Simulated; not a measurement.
## One structure, 4 elements: Li3Sb, Na3Sb, Rb3Sb, Cs3Sb

Plane-wave DFT with scalar-relativistic PAW potentials, cutoff 500 eV, Γ-centred meshes chosen by cell and gap, Gaussian smearing with energies taken to zero width. Every cell was relaxed (cell and atoms) in a run of its own, within the symmetry of its start. Functional: r2SCAN.

All members share space group Fm-3m and the same sites; only the element on one set of sites changes (Li, Na, Rb, Cs). Members needn't be the stable form of their composition. Energies over the elements, where given, are against the elements' standard states in the same functional (H₂, N₂, O₂ and halogens uncorrected, Hg as a solid). The first member:

Space group Fm-3m (No. 225). a = 6.545 Å, b = 6.545 Å, c = 6.545 Å, α = 90.00°, β = 90.00°, γ = 90.00°
```json
{"atom": "Li", "site": "8c", "symmetry": "-43m", "x": "0.2500", "y": "0.7500", "z": "0.7500"}
{"atom": "Li", "site": "4b", "symmetry": "m-3m", "x": "0.5000", "y": "0.0000", "z": "0.0000"}
{"atom": "Sb", "site": "4a", "symmetry": "m-3m", "x": "0.0000", "y": "0.0000", "z": "0.0000"}
```

```csv
compound,V (Å³/atom),a (Å),gap on mesh (eV),energy over elements (eV/atom)
Li3Sb,17.52,6.545,1.11,-0.732
Rb3Sb,43.19,8.841,1.04,-0.498
Cs3Sb,48.90,9.214,1.28,-0.525
```

Problem. Predict the member with Na.

Solution. V (Å³/atom) 26.08, a (Å) 7.472, gap on mesh (eV) 1.12, energy over elements (eV/atom) -0.553. Interpolating linearly in period between Li and Rb would give 26.08 Å³/atom (0.0 % too small) and a gap of 1.09 eV, with -0.654 eV/atom over the elements. Over the whole series the volume grows at each step down the group; the gap has no steady trend; binding against the elements is strongest for Li.

Spin-orbit coupling is left out, which matters for the bands of heavy elements.

Run times: 9 timed runs behind this took 5.4 to 53 s of wall time each (median 16 s), on one thread of Arm Neoverse V1 or Arm Neoverse V2 (where recorded). Launch command of the longest: `dft run input.yaml --threads 1 --pin off --max-ram 2560MiB --backend cpu --events-out ev --progress --plain --runs-dir out`. Some hosts were shared, so the times are rough. The program was a development build.
